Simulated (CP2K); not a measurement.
**MoPt2 under changes of volume**

One of the cells (14.771 Å³/atom); the others are scaled copies at fixed shape and fractional positions:

```
Pt Mo
1.0
     4.76297    0.00000    0.00000
     2.36123    4.13647    0.00000
    -3.15397   -2.77116    2.24922
Pt Mo
2 1
Direct
  0.35300 0.35300 0.00000
  0.64700 0.64700 0.00000
  0.00000 0.00000 0.00000
```

- Program: CP2K 2026.2
- Functional: PBEsol
- Potentials or basis: POTENTIAL_UZH Pt GTH-PBE-q18, Mo GTH-PBE-q14; TZVP-MOLOPT-PBE-GTH basis
- Density cutoff: 6123 eV
- k mesh: 12 × 12 × 12
- Occupations: fermi-dirac, width 0.05 eV
- Spin: no spin polarisation

```tsv
volume (Å³/atom)	energy over the lowest point (meV/atom)	pressure (GPa)	largest force (eV/Å)
13.885	?	?	?
14.180	102.88	29.5	6.142
14.476	56.57	21.0	5.674
14.771	25.02	13.4	5.238
15.067	6.63	6.7	4.831
15.362	0.00	0.7	4.450
15.658	3.85	-4.7	4.094
```

Task: What does the run at 13.885 Å³/atom give?

Result: Energy over the lowest point 165.73 meV/atom; pressure 38.9 GPa; largest force 6.644 eV/Å.

Worked out: A Birch-Murnaghan fit of order 3 (a polynomial in V^(-2/3)) to the other rows has its minimum at 15.40 Å³/atom with B0 = V·E''(V) = 293 GPa and B' = 4.8 at fixed shape and positions, which overstates the stiffness. It gives 165.54 meV/atom at 13.885 Å³/atom, against the run's 165.73, and -dE/dV = 38.8 GPa, against 38.9.

Energies are extrapolated to zero smearing.

Caveats: the potentials were made for another functional, which shifts forces and pressure; the basis of atomic orbitals isn't converged, which shifts pressures, moduli and gaps.

Time and hardware: 7 timed runs behind this (PBEsol single point; inputs of 3 atoms) took 4.3 to 5.6 min of wall time each (median 4.5 min), on one thread of Arm Neoverse V1. Launch command: `OMP_NUM_THREADS=1 cp2k.psmp -i mopt2_eos.inp -o mopt2_eos.out`. The hosts were shared, so the times are rough.
